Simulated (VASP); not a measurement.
The system is HfS2.

```xyz
3
Lattice="3.6397 0.0000 0.0000 -1.8198 3.1520 0.0000 0.0000 0.0000 6.0556" Properties=species:S:1:pos:R:3 pbc="T T T"
Hf    0.0000    0.0000    0.0000
S     0.0000    2.1014    1.4294
S     1.8198    1.0507    4.6262
```

The cell is a database's computed one.

| Item | Value |
| --- | --- |
| Program | VASP 6.6.1 |
| Task | relaxation of cell and atoms |
| Functional | PBEsol |
| Potentials or basis | VASP PAW PBE potentials, release 64 (Hf_pv, S) |
| Cutoff | 600 eV |
| k mesh | 8 × 8 × 5 |
| Occupations | fermi-dirac, width 0.05 eV |
| Spin | no spin polarisation |

At the start: pressure -1.9 GPa; volume 23.16 Å³/atom.

Question: Where does the relaxation end?

Answer: Over 13 steps the energy falls by 5.1 meV/atom and the volume is 22.04 Å³/atom (-4.8 %); space group P-3m1 (No. 164, to 0.05 Å).

Step by step:
```csv
step,energy change (eV),largest force (eV/Å),pressure (GPa),volume (Å³)
1,0.0000,0.0677,-1.90,69.47
2,0.0005,0.4318,2.43,66.75
3,-0.0100,0.1725,0.16,68.10
4,-0.0133,0.0721,0.02,67.97
5,-0.0137,0.0233,-0.05,67.91
6,-0.0138,0.0248,-0.03,67.84
7,-0.0141,0.0291,0.03,67.63
8,-0.0146,0.0381,0.14,67.20
9,-0.0150,0.0560,0.39,66.35
10,-0.0151,0.0531,0.38,66.34
11,-0.0152,0.0442,0.32,66.31
12,-0.0153,0.0263,0.21,66.24
13,-0.0154,0.0093,0.00,66.11
```

Final structure:
```
CELL_PARAMETERS angstrom
3.58769 0.00000 0.00000
-1.79384 3.10703 0.00000
0.00000 0.00000 5.93031
ATOMIC_POSITIONS crystal
Hf 0.00000 0.00000 0.00000
S 0.33333 0.66667 0.24411
S 0.66667 0.33333 0.75589
```

Caveat: the PAW data sets were made with another functional, which shifts forces and pressure a little; this functional lacks dispersion, which binds the layers, so the pressure and a relaxed spacing across them are unreliable.

Cost: the PBEsol cell relaxation behind this (3 atoms in its input) took 7.2 min of wall time on one MPI rank of Intel Xeon Platinum 8488C (Sapphire Rapids). Command: `mpirun -np 1 vasp_std > vasp.out`. The host was shared with other jobs.
